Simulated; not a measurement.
# Could Al2Ru exist in this structure?

Plane-wave DFT with scalar-relativistic PAW potentials. The crystal relaxes under PBE to Fddd with a = 4.738 Å, b = 8.053 Å, c = 8.835 Å, 14.05 Å³/atom. No spin polarisation. Whether it is the stable form of this composition wasn't checked.

```yaml
crystal:
  lattice:
    - [0.00000, 4.02632, 4.41770]
    - [2.36907, 0.00000, 4.41770]
    - [2.36907, 4.02632, 0.00000]
  atoms:
    - { symbol: Al, position: [0.07901, 0.42099, 0.07901] }
    - { symbol: Al, position: [0.42099, 0.07901, 0.42099] }
    - { symbol: Al, position: [0.17099, 0.82901, 0.17099] }
    - { symbol: Al, position: [0.82901, 0.17099, 0.82901] }
    - { symbol: Ru, position: [0.75000, 0.75000, 0.75000] }
    - { symbol: Ru, position: [0.50000, 0.50000, 0.50000] }
```

Task: Test it against the elements, against displacements at the zone centre and against strain.

Result:
- Energy over the elements: -0.692 eV/atom (PBE, standard states in the same functional, gases uncorrected)
- Optical modes at Γ: all 15 real, 133 to 470 cm⁻¹ (PBEsol, without the LO-TO term)
- Least eigenvalue of the elastic tensor: 69 GPa (PBE)

It passes all three tests. So it is a local minimum against everything tried and bound against the elements. Modes at other wave vectors, other structures and decomposition into other compounds weren't tested here. The modes and the tensor belong to cells relaxed at their own level (14.04 Å³/atom for the tensor), not to the cell shown.

Run times: 7 timed runs behind this took 0.42 s to 7.7 min of wall time each (median 5.1 s), on 1 to 4 threads of various Arm Neoverse and Intel Xeon processors (where recorded). Among them: PBE cell relaxation (6 atoms), 22 s on 4 threads; PBEsol phonon run, 2.7 min on 2 threads; PBE elastic-constant run (6 atoms), 7.7 min on 2 threads. The times give a sense of scale, and aren't a controlled comparison. Some hosts were shared, so the times are rough. The program was a development build.
